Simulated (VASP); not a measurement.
AgO:

```
CELL_PARAMETERS angstrom
0.00000 2.47057 2.47057
2.47057 0.00000 2.47057
2.47057 2.47057 0.00000
ATOMIC_POSITIONS crystal
Ag 0.00000 0.00000 0.00000
O 0.25000 0.25000 0.25000
```

The cell isn't the ideal one: cell and atoms relaxed from 1.08 times the given volume.

* Program: VASP 6.6.1
* Task: relaxation of cell and atoms
* Functional: PBE
* Potentials or basis: VASP PAW PBE potentials, release 64 (Ag, O)
* Cutoff: 600 eV
* k mesh: 9 × 9 × 9
* Occupations: fermi-dirac, width 0.02 eV
* Spin: no spin polarisation

At the start: pressure 6.4 GPa; volume 15.08 Å³/atom.

Task: Where does the relaxation end?

Result: Over 3 steps the energy falls by 17.7 meV/atom and the volume is 16.02 Å³/atom (+6.2 %); space group F-43m (No. 216, to 0.05 Å).

Step by step:
```csv
step,energy change (eV),largest force (eV/Å),pressure (GPa),volume (Å³)
1,0.0000,0.0000,6.37,30.16
2,-0.0300,0.0000,-2.11,32.85
3,-0.0353,0.0000,0.01,32.04
```

Final structure:
```cif
data_structure
_symmetry_space_group_name_H-M 'P 1'
_symmetry_Int_Tables_number 1
_cell_length_a 3.5652
_cell_length_b 3.5652
_cell_length_c 3.5652
_cell_angle_alpha 60.000
_cell_angle_beta 60.000
_cell_angle_gamma 60.000
_cell_volume 32.04
loop_
_atom_site_label
_atom_site_type_symbol
_atom_site_fract_x
_atom_site_fract_y
_atom_site_fract_z
_atom_site_occupancy
Ag1 Ag 0.00000 0.00000 0.00000 1
O1 O 0.25000 0.25000 0.25000 1
```

Caveat: an odd number of electrons without spin polarisation forces a metal; a magnetic or distorted state may lie lower.

Cost: the PBE cell relaxation behind this (2 atoms in its input) needed 15 s of wall time on one MPI rank of Intel Xeon 6975P-C (Granite Rapids). Command: `mpirun -np 1 vasp_std > vasp.out`. The host was shared, so the time is rough.
